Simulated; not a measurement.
## How much do the gradients of Si3N4 with Hf replacing Si depend on the method?

Cell: a supercell of Si3N4 (space group P6_3) built from a COD entry, with the ions relaxed around the defect (PBE).

```
Hf Si N
1.0
     7.59500    0.00000    0.00000
    -3.79750    6.57746    0.00000
     0.00000    0.00000    8.70690
Hf Si N
1 17 24
Cartesian
  5.0255 1.0333 0.9450
  5.1961 1.1266 3.9171
  5.1960 1.1267 6.6799
  1.5849 4.9793 2.4633
  1.6300 5.0129 5.2985
  1.5849 4.9793 8.1337
  3.9673 4.0534 0.9451
  4.0614 3.8911 3.8457
  4.0614 3.8911 6.7514
  -1.3408 5.4612 2.4074
  -1.3511 5.4429 5.2986
  -1.3408 5.4612 8.1897
  2.1234 1.5869 0.9451
  2.2186 1.5370 3.8557
  2.2186 1.5370 6.7414
  -0.2344 2.6698 2.4127
  -0.2080 2.6856 5.2985
  -0.2344 2.6698 8.1843
  -0.9589 2.2033 0.9451
  -1.0387 2.1939 3.8637
  -1.0387 2.1939 6.7333
  5.1674 0.0580 2.6447
  5.2887 0.1578 5.2985
  5.1673 0.0579 7.9522
  2.3964 4.7779 0.9451
  2.4453 4.4824 3.8679
  2.4454 4.4824 6.7292
  4.8174 4.4872 2.3901
  4.8512 4.4101 5.2985
  4.8174 4.4871 8.2070
  -1.2636 6.4457 0.9451
  -1.3917 6.3951 3.8588
  -1.3917 6.3950 6.7383
  1.3278 1.9447 2.4266
  1.3710 1.9698 5.2985
  1.3279 1.9447 8.1704
  -0.0151 4.3670 -0.5214
  -0.0152 4.3670 2.4115
  0.0205 4.3949 5.2985
  3.5950 2.4116 0.9450
  3.8319 2.1770 3.8446
  3.8319 2.1770 6.7525
```

Atom numbers follow the list; atoms alike are taken as one site, whose name carries the number of the first.

First run. All values are calculated (DFT, PBE, plane waves and PAW, scalar-relativistic, 420 eV cutoff, Γ-centred 3×3×2 k-points, Fermi–Dirac smearing 0.01 eV), not measured.

```json
{"site": "Hf", "atom": "1", "V_zz (10²¹ V/m²)": "16.08", "η": "0.97"}
{"site": "Si5", "atom": "5", "V_zz (10²¹ V/m²)": "0.56", "η": "0.96"}
{"site": "Si9", "atom": "9", "V_zz (10²¹ V/m²)": "0.78", "η": "1.00"}
{"site": "Si18", "atom": "18", "V_zz (10²¹ V/m²)": "1.72", "η": "0.27"}
{"site": "N19", "atom": "19", "V_zz (10²¹ V/m²)": "3.34", "η": "0.36"}
{"site": "N23", "atom": "23", "V_zz (10²¹ V/m²)": "-3.70", "η": "0.90"}
{"site": "N24", "atom": "24", "V_zz (10²¹ V/m²)": "2.97", "η": "0.24"}
{"site": "N25", "atom": "25", "V_zz (10²¹ V/m²)": "-4.46", "η": "0.38"}
{"site": "N26", "atom": "26", "V_zz (10²¹ V/m²)": "-4.79", "η": "0.16"}
{"site": "N27", "atom": "27", "V_zz (10²¹ V/m²)": "-4.79", "η": "0.16"}
{"site": "N28", "atom": "28", "V_zz (10²¹ V/m²)": "-4.87", "η": "0.13"}
{"site": "N37", "atom": "37", "V_zz (10²¹ V/m²)": "-4.64", "η": "0.24"}
{"site": "N38", "atom": "38", "V_zz (10²¹ V/m²)": "-4.64", "η": "0.24"}
{"site": "N39", "atom": "39", "V_zz (10²¹ V/m²)": "-4.76", "η": "0.03"}
```

Second run. The same atoms and settings, except that the functional is r2SCAN and the cutoff is 500 eV.

Problem. What does the second run give?

Solution. 

```csv
site,atom,V_zz,η,change of V_zz
Hf,1,16.23,0.95,+0.15
Si5,5,0.57,0.91,+0.01
Si9,9,0.80,0.95,+0.02
Si18,18,1.71,0.29,-0.01
N19,19,3.35,0.33,+0.01
N23,23,-3.63,0.95,+0.07
N24,24,2.96,0.25,-0.01
N25,25,-4.45,0.39,+0.01
N26,26,-4.81,0.17,-0.02
N27,27,-4.81,0.17,-0.02
N28,28,-4.83,0.14,+0.04
N37,37,-4.69,0.25,-0.05
N38,38,-4.69,0.25,-0.05
N39,39,-4.83,0.03,-0.07
```

The largest change of V_zz is on Hf, from 16.08 to 16.23. In per cent, |V_zz| changes by +1 on Hf, -1 to +2 on Si, -2 to +2 on N (all sites that start above 0.5). The table leaves out 28 of the 42 sites, with |V_zz| up to 5.10; their tensors move by 0.06 at most along any direction. The statements above cover all sites.

The defect repeats with the cell of 42 atoms, so it feels its images: sites between two images don't show the values beside a lone defect, and zeros or small values of η there can come from the images' arrangement. N and Si carry a gradient in the pure host already, so the values there aren't the defect's effect alone. Without spin–orbit coupling the gradients at and beside Hf can be off by some per cent, at some sites by more.
For the first run: The cell keeps the host's lattice, where the PBE pressure is 13 GPa.
For the second run: The cell keeps the host's lattice, where the r2SCAN pressure is 8 GPa.

Of two timed runs behind this (inputs of 42 atoms), the shorter took 5.4 min of wall time and the longer 24 min, on one thread of AMD EPYC 7R43 (Zen 3). Launch command: `dft run input.yaml --threads 1 --pin off --max-ram 3072MiB --backend cpu --events-out ev --progress --plain --runs-dir out`. The machines were shared, so the times are rough. The program was a development build.
